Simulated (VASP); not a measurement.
Crystal: Li2FeS2.

```
CELL_PARAMETERS angstrom
3.80559 0.00000 0.00000
-1.90279 3.29573 0.00000
0.00000 0.00000 6.08492
ATOMIC_POSITIONS crystal
Fe 0.00000 0.00000 0.00000
S 0.66667 0.33333 0.22407
S 0.33333 0.66667 0.77593
Li 0.66667 0.33333 0.64084
Li 0.33333 0.66667 0.35916
```

The cell comes from a database or a generator and needn't be the stable form of this composition.

| Quantity | Value |
| --- | --- |
| Program | VASP 6.6.1 |
| Task | relaxation of cell and atoms |
| Functional | revPBE |
| Dispersion | D2 |
| Potentials or basis | VASP PAW PBE potentials, release 64 (Fe, S, Li_sv) |
| Cutoff | 600 eV |
| k mesh | 6 × 6 × 4 |
| Occupations | fermi-dirac, width 0.05 eV |
| Spin | collinear spin, ferromagnetic start |
| Starting moments | [3.0, 0.0, 0.0, 0.0, 0.0] μB |

At the start: pressure -1.5 GPa; volume 15.26 Å³/atom.

Task: How do energy, volume and symmetry change on relaxing?

Result: Over 6 steps the energy falls by 2.7 meV/atom and the volume is 14.87 Å³/atom (-2.6 %); space group P-3m1 (No. 164, to 0.05 Å); moment 4.00 μB per cell.

The path:
```tsv
step	energy change (eV)	largest force (eV/Å)	pressure (GPa)	volume (Å³)
1	0.0000	0.1449	-1.54	76.32
2	-0.0122	0.0452	-0.31	74.70
3	-0.0129	0.0327	0.07	74.25
4	-0.0129	0.0322	0.11	74.21
5	-0.0132	0.0218	0.07	74.27
6	-0.0133	0.0077	0.02	74.35
```

Final structure:
```yaml
crystal:
  lattice:
    - [3.78535, 0.00000, 0.00000]
    - [-1.89268, 3.27821, 0.00000]
    - [0.00000, 0.00000, 5.99159]
  atoms:
    - { symbol: Fe, position: [0.00000, 0.00000, 0.00000] }
    - { symbol: S, position: [0.66667, 0.33333, 0.22224] }
    - { symbol: S, position: [0.33333, 0.66667, 0.77776] }
    - { symbol: Li, position: [0.66667, 0.33333, 0.63957] }
    - { symbol: Li, position: [0.33333, 0.66667, 0.36043] }
```

Caveat: the cutoff is under 1.25 times the usual one of these potentials, so pressure, stress and relaxed cells hold a basis-set (Pulay) error; atom-pairwise D2, TS and ULG terms overbind metals; the PAW data sets were made with another functional, which shifts forces and pressure a little; a cell with one magnetic atom can't hold antiferromagnetic order, which such compounds often take; pairwise dispersion overbinds metals, which lowers pressure and volume.

Time and hardware: the revPBE+D2 cell relaxation behind this (5 atoms in its input) took 9.8 min on one MPI rank of Intel Xeon Platinum 8488C (Sapphire Rapids). Launch command: `mpirun -np 1 vasp_std > vasp.out`. The host was shared, so the time is rough.
